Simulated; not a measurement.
The system is CeAl3Au.

```
CELL_PARAMETERS angstrom
-2.15886 2.15886 5.45420
2.15886 -2.15886 5.45420
2.15886 2.15886 -5.45420
ATOMIC_POSITIONS crystal
Au 0.62933 0.62933 0.00000
Ce 0.99126 0.99126 0.00000
Al 0.75299 0.25299 0.50000
Al 0.25299 0.75299 0.50000
Al 0.40144 0.40144 0.00000
```

The cell is a database's computed one.

Alike in all runs: program unnamed; functional PBEsol; potentials or basis built-in PAW; cutoff 420 eV (not typed: the program's choice for these potentials); k mesh 7 × 7 × 7; occupations fermi-dirac, width 0.05 eV.

Starts and where they ended:

| start | free energy over the lowest (meV/atom) | net moment (μB) | site or absolute moments (μB) | gap |
| --- | --- | --- | --- | --- |
| collinear spin, ferromagnetic start of up to 1.5 μB; fixed moment 1.5 | 21.2 | 1.50 | Au +0.03; Ce +1.01; Al +0.02, +0.03 | - |
| collinear spin, ferromagnetic start of up to 0.2 μB; fixed moment 0.2 | 5.1 | 0.20 | Au -0.00; Ce +0.23; Al -0.00 | - |
| collinear spin, ferromagnetic start of up to 0.5 μB; fixed moment 0.5 | 1.8 | 0.50 | Au -0.01; Ce +0.53; Al -0.01 | - |
| collinear spin, program default start; fixed moment 0 | 5.8 | 0.00 | - | - |
| collinear spin, ferromagnetic start of up to 1.2 μB; fixed moment 1.2 | 7.8 | 1.20 | Au +0.01; Ce +0.91; Al +0.01, +0.02 | - |
| collinear spin, ferromagnetic start of up to 2 μB; fixed moment 2 | 57.2 | 2.00 | Au +0.05; Ce +1.16; Al +0.05 | - |
| collinear spin, ferromagnetic start of up to 1 μB; fixed moment 1 | 2.6 | 1.00 | Au +0.00; Ce +0.83; Al +0.00, +0.01 | - |
| collinear spin, ferromagnetic start of up to 0.8 μB; fixed moment 0.8 | 0.0 | 0.80 | Au -0.00; Ce +0.74; Al -0.00, +0.00 | - |

All polarised runs hold their moment fixed, so the table maps the energy against it. A still lower state may exist.

Caveats: the magnetic or orbital state may not be the lowest; the total moment is fixed, so each spin has its own Fermi level; without U or exact exchange the f levels are misplaced, which can close gaps and shift moments and volumes.

Time and hardware: 8 timed runs behind this (PBEsol single point; inputs of 5 atoms) took 29 to 73 s of wall time each (median 63 s), on one thread of Intel Xeon at 2.3 GHz. Launch command: `dft run input.yaml --threads 1 --pin off --max-ram 3584MiB --backend cpu --events-out ev --progress --plain --runs-dir out`. The hosts were shared with other jobs. The program was a development build.
